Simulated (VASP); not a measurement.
The system is HfRh3.

```
CELL_PARAMETERS angstrom
3.91422 0.00000 0.00000
0.00000 3.91422 0.00000
0.00000 0.00000 3.91422
ATOMIC_POSITIONS crystal
Hf 0.00000 0.00000 0.00000
Rh 0.50000 0.00000 0.50000
Rh 0.00000 0.50000 0.50000
Rh 0.50000 0.50000 0.00000
```

The cell comes from a database or a generator and needn't be the stable form of this composition.

- Program: VASP 6.6.1
- Task: relaxation of cell and atoms
- Functional: PBE
- Potentials or basis: VASP PAW PBE potentials, release 64 (Hf_pv, Rh_pv)
- Cutoff: 600 eV
- k mesh: 4 × 4 × 4
- Occupations: gaussian, width 0.1 eV
- Spin: no spin polarisation

At the start: pressure 4.5 GPa; volume 14.99 Å³/atom.

Where does the relaxation end?

Over 3 steps the energy falls by 4.2 meV/atom and the volume is 15.29 Å³/atom (+2.0 %); space group Pm-3m (No. 221, to 0.05 Å).

Step by step:
```
step  energy change (eV)  largest force (eV/Å)  pressure (GPa)  volume (Å³)
   1              0.0000                0.0000            4.51        59.97
   2              0.0512                0.0000           -8.18        63.70
   3             -0.0167                0.0000           -0.06        61.17
```

Final structure:
```yaml
crystal:
  lattice:
    - [3.94021, 0.00000, 0.00000]
    - [0.00000, 3.94021, 0.00000]
    - [0.00000, 0.00000, 3.94021]
  atoms:
    - { symbol: Hf, position: [0.00000, 0.00000, 0.00000] }
    - { symbol: Rh, position: [0.50000, 0.00000, 0.50000] }
    - { symbol: Rh, position: [0.00000, 0.50000, 0.50000] }
    - { symbol: Rh, position: [0.50000, 0.50000, 0.00000] }
```

Caveat: the k mesh is coarse (spacing up to 0.40 Å⁻¹), so the values aren't converged.

Cost: the PBE cell relaxation behind this (4 atoms in its input) needed 81 s of wall time on one MPI rank of Intel Xeon Platinum 8488C (Sapphire Rapids). Launch command: `mpirun -np 1 vasp_std > vasp.out`. The host was shared, so the time is rough.
